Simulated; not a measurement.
**SrTiO₃: field gradients at two levels of theory**

Cell: a structure deposited in the COD whose atoms were relaxed with PBE, the cell held.

```cif
data_SrTiO3
_symmetry_space_group_name_H-M 'I4/mcm'
_symmetry_Int_Tables_number 140
_cell_length_a 5.5110
_cell_length_b 5.5110
_cell_length_c 7.7960
_cell_angle_alpha 90.000
_cell_angle_beta 90.000
_cell_angle_gamma 90.000
loop_
_atom_site_label
_atom_site_type_symbol
_atom_site_symmetry_multiplicity
_atom_site_Wyckoff_symbol
_atom_site_fract_x
_atom_site_fract_y
_atom_site_fract_z
Sr Sr 4 b 0.0000 0.5000 0.2500
Ti Ti 4 c 0.0000 0.0000 0.0000
O5 O 4 a 0.0000 0.0000 0.2500
O7 O 8 h 0.2283 0.7283 0.0000
```

One atom of each set is listed; the run and its k-mesh use a cell of 10 atoms with edges of 5.51, 5.51, 5.51 Å.

First run. Level of theory: DFT, PBE, plane waves and PAW, scalar-relativistic, 420 eV cutoff, Γ-centred 8×8×8 k-points, Fermi–Dirac smearing 0.02 eV.

```csv
site,V_zz (10²¹ V/m²),η
Sr,-1.43,0.00
Ti,-0.31,0.00
O5,1.21,0.00
O7,1.45,0.03
```

Second run. The same atoms and settings, except that the functional is PBEsol.

(1) What does the second run give?

Results:

(1) 

```tsv
site	V_zz	η	change of V_zz
Sr	-1.42	0.00	+0.01
Ti	-0.31	0.00	0.00
O5	1.01	0.00	-0.20
O7	1.25	0.04	-0.20
```

The largest change of V_zz is on O5, from 1.21 to 1.01. In per cent, |V_zz| changes by -1 on Sr, -17 to -14 on O (all sites that start above 0.5).

Without spin–orbit coupling (the program notes it for Sr) the gradients can shift by some per cent, and by up to a factor of two, as the program warns.
For the first run: At this cell the PBE pressure is 5 GPa, so with PBE the cell would grow if it were relaxed.

Timing: of two timed runs behind this (inputs of 10 atoms), the shorter took 2.9 s of wall time and the longer 11 s, on 4 threads of AMD EPYC 9R45 (Zen 5). Launch command: `dft run input.yaml --threads 4 --pin off --max-ram 8192MiB --backend cpu --events-out ev --progress --plain --runs-dir out`. The hosts were shared, so the times are rough. The program was a development build.
